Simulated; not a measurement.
Crystal: TlBi2.

```
CELL_PARAMETERS angstrom
5.70866 0.00000 0.00000
-2.85433 4.94385 0.00000
0.00000 0.00000 3.39376
ATOMIC_POSITIONS crystal
Bi 0.33333 0.66667 0.50000
Bi 0.66667 0.33333 0.50000
Tl 0.00000 0.00000 0.00000
```

The cell is a database's computed one.

| Property | Result |
| --- | --- |
| Program | unnamed code |
| Task | relaxation of cell and atoms |
| Functional | PBEsol |
| Dispersion | D3(BJ) |
| Potentials or basis | built-in PAW |
| Cutoff | 420 eV (not typed: the program's choice for these potentials) |
| k mesh | 6 × 6 × 8 |
| Occupations | fermi-dirac, width 0.05 eV |
| Spin | no spin polarisation |

At the start: volume 31.93 Å³/atom.

Problem. Where does the relaxation end?

Solution. It ends after 5 steps and the volume is 28.97 Å³/atom (-9.3 %); space group P6/mmm (No. 191, to 0.05 Å).

The path:
```csv
step,energy change (eV),largest force (eV/Å),volume (Å³)
1,0.0000,0.0000,95.78
2,-0.1266,0.0000,85.41
3,-0.1316,0.0000,87.21
4,-0.1319,0.0000,86.91
5,-0.1301,0.0000,86.91
```

Final structure:
```
Bi Tl
1.0
     5.52120    0.00000    0.00000
    -2.76060    4.78150    0.00000
     0.00000    0.00000    3.29225
Bi Tl
2 1
Direct
  0.33333 0.66667 0.50000
  0.66667 0.33333 0.50000
  0.00000 0.00000 0.00000
```

Caveat: the plane-wave basis is chosen anew once the cell has moved, so the energies of steps on either side of that aren't comparable; the PAW data sets come from PBE, with cores solved anew for the run's functional, which leaves a small shift of forces and pressure.

Cost: the PBEsol+D3(BJ) cell relaxation behind this (3 atoms in its input) took 6.1 s of wall time on 2 threads of Intel Xeon Platinum 8488C (Sapphire Rapids), with a peak memory of 0.47 GiB. Launch command: `dft run input.yaml --threads 2 --pin off --max-ram 5632MiB --backend cpu --events-out ev --progress --plain --runs-dir out`. The host was shared with other jobs. The program was a development build.
